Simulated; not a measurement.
## Electric field gradients in TaTiAlO₆

The cell is a Materials Project structure (computed, not necessarily an observed phase), atoms as given.

Space group P4_2nm (No. 102); a = 4.6268, c = 8.9343 Å.

```
site  Wyckoff  site symmetry       x       y       z
  Ti       2a           2.mm  0.5000  0.5000  0.4981
  Ta       2a           2.mm  0.5000  0.5000  0.8333
  Al       2a           2.mm  0.5000  0.5000  0.1673
  O7       4c            ..m  0.2006  0.7994  0.1661
  O8       4c            ..m  0.1951  0.8049  0.5047
  O9       4c            ..m  0.1915  0.8085  0.8298
```

One atom of each set is listed.

Method: Kohn–Sham DFT, r2SCAN, plane waves and PAW, scalar-relativistic, 500 eV cutoff, Γ-centred 5×5×3 k-points, Fermi–Dirac smearing 0.02 eV.

V_zz is the principal component of the electric field gradient with the largest magnitude, η = (V_xx − V_yy)/V_zz and C_Q = eQV_zz/h.

⁴⁹Ti: I = 7/2, Q = 247.0 mb; ¹⁸¹Ta: I = 7/2, Q = 3170 mb; ²⁷Al: I = 5/2, Q = 146.6 mb; ¹⁷O: I = 5/2, Q = -25.58 mb. Quadrupole moments are those of Pyykkö's year-2017 table.

Problem. What field gradients does the calculation give at each kind of site?

Solution. 

```json
{"site": "Ti", "atoms": "2", "first shell": "6 O at 1.96–2.00 Å", "V_zz (10²¹ V/m²)": "-1.88", "η": "0.64", "C_Q (MHz)": "-11.2"}
{"site": "Ta", "atoms": "2", "first shell": "6 O at 1.99–2.02 Å", "V_zz (10²¹ V/m²)": "-16.68", "η": "0.37", "C_Q (MHz)": "-1279"}
{"site": "Al", "atoms": "2", "first shell": "6 O at 1.92–1.96 Å", "V_zz (10²¹ V/m²)": "0.71", "η": "0.54", "C_Q (MHz)": "2.52"}
{"site": "O7", "atoms": "4", "first shell": "1 Al at 1.96 Å, 1 Ta at 1.99 Å, 1 Ti at 1.99 Å", "V_zz (10²¹ V/m²)": "-3.69", "η": "0.97", "C_Q (MHz)": "2.28"}
{"site": "O8", "atoms": "4", "first shell": "1 Al at 1.93 Å, 1 Ta at 1.99 Å, 1 Ti at 2.00 Å", "V_zz (10²¹ V/m²)": "-3.19", "η": "0.87", "C_Q (MHz)": "1.97"}
{"site": "O9", "atoms": "4", "first shell": "1 Al at 1.92 Å, 1 Ti at 1.96 Å, 1 Ta at 2.02 Å", "V_zz (10²¹ V/m²)": "-3.20", "η": "0.40", "C_Q (MHz)": "1.98"}
```

At O9 V_zz stands upright on the plane through its three neighbours (within 1°).

At this cell the r2SCAN pressure is -7 GPa, so with r2SCAN the cell would shrink if it were relaxed. The entry's cell may itself be off. The largest force is 0.3 eV/Å, so the atoms aren't at the calculated equilibrium and relaxing them would move these values. Without spin–orbit coupling the gradients at and beside Ta can be off by some per cent, at some sites by more. With these PAW files V_zz is typically within 2 to 3 % of all-electron values, but misses above 10 % occur on Al, Ta. Where η is near 1 the sign of V_zz means little.

Cost: the run behind this (18 atoms in its input) needed 63 s of wall time on one thread of Arm Neoverse V1. Command: `dft run input.yaml --threads 1 --pin off --max-ram 2560MiB --backend cpu --events-out ev --progress --plain --runs-dir out`. The host was shared, and the program was a development build.
